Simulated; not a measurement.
A 4-atom cell of Cd2TeSe (P-4m2) from a materials database, relaxed with r2SCAN in a plane-wave code. Space group P-4m2 (No. 115), tetragonal; conventional cell a = 4.496 Å, c = 6.324 Å, 31.95 Å³ an atom. Cd is surrounded by 2 Se at 2.68 Å and 2 Te at 2.81 Å; Te is surrounded by 4 Cd at 2.81 Å; Se is surrounded by 4 Cd at 2.68 Å.

The axes x, y and z are those of this cell:
```
CELL_PARAMETERS angstrom
4.49565 0.00000 0.00000
0.00000 4.49565 0.00000
0.00000 0.00000 6.32411
ATOMIC_POSITIONS crystal
Cd 0.50000 0.00000 0.76782
Cd 0.00000 0.50000 0.23218
Te 0.00000 0.00000 0.50000
Se 0.50000 0.50000 0.00000
```

Unstrained: With PBE the gap is 0.458 eV and direct, at Γ. With r2SCAN the gap is 0.924 eV and direct, at Γ. With HSE06 the gap is 1.317 eV and direct, at Γ. Meshes: PBE 6×6×4, r2SCAN 6×6×4, HSE06 4×4×4. Strains are changes of length per length. After each strain the atoms were relaxed again with r2SCAN within the symmetry that the strain leaves, so tilts or polar shifts that break it weren't tested; points keep the names that they have in the unstrained zone. Spin-unpolarised throughout; all numbers are computed.

**Question.** Apply isotropic +3.73 % on every length. How far does the gap move, against the unstrained cell?

**Answer.** PBE: the gap goes from 0.458 to 0.231 eV (-0.227 eV); with r2SCAN the top three valence levels at Γ, grouped 2+1 from the top over 81 meV, become 2+1 over 67 meV. r2SCAN: the gap goes from 0.924 to 0.681 eV (-0.243 eV). HSE06: the gap goes from 1.317 to 1.046 eV (-0.271 eV). The r2SCAN energy rises by 49.8 meV an atom.

**Question.** For epitaxial +3.65 % in the xy plane, how far does the free direction move, and what happens to the gap?

**Answer.** The normal strain at zero normal stress is -5.52 %, 1.51 of the in-plane strain with the sign turned. PBE: the gap goes from 0.458 to 0.329 eV (-0.129 eV); with r2SCAN the top three valence levels at Γ, grouped 2+1 from the top over 81 meV, become 1+2 over 180 meV. r2SCAN: the gap goes from 0.924 to 0.803 eV (-0.121 eV). HSE06: the gap goes from 1.317 to 1.186 eV (-0.131 eV).

**Question.** Estimate what uniaxial -4.71 % along z, other directions held does to the gap.

**Answer.** PBE: the gap goes from 0.458 to 0.536 eV (+0.078 eV); with r2SCAN the top three valence levels at Γ, grouped 2+1 from the top over 81 meV, become 1+2 over 68 meV. r2SCAN: the gap goes from 0.924 to 1.015 eV (+0.091 eV). HSE06: the gap goes from 1.317 to 1.416 eV (+0.099 eV). The r2SCAN energy rises by 12.6 meV an atom.

**Question.** Estimate what uniaxial +1.51 % along x, other directions held does to the gap.

**Answer.** PBE: the gap goes from 0.458 to 0.399 eV (-0.059 eV); with r2SCAN the top three valence levels at Γ, grouped 2+1 from the top over 81 meV, become 1+1+1 over 95 meV. r2SCAN: the gap goes from 0.924 to 0.862 eV (-0.062 eV). HSE06: the gap goes from 1.317 to 1.250 eV (-0.067 eV). The r2SCAN energy rises by 1.6 meV an atom.

Spin-orbit coupling is left out, which matters wherever the heavy atoms make up the band edges.

The meshes of the hybrids are coarse, so their gaps aren't converged to the digits shown.

The splittings at Γ are without spin-orbit coupling, which regroups them where it is of like size or larger.

Wall-clock times with 4 atoms in the input: PBE single point (5 runs), 4.6 to 9.4 s each; r2SCAN single point (5 runs), 9.6 to 17 s each; HSE06 single point (5 runs), 1.7 to 2.5 min each. They ran on 4 threads of Intel Xeon Platinum 8259CL (Skylake/Cascade Lake). Launch command: `dft run input.yaml --threads 4 --pin off --max-ram 4608MiB --backend cpu --events-out ev --progress --plain --runs-dir out`. Each time covers all that its run computed. The hosts were shared, so the times are rough. The program was a development build.
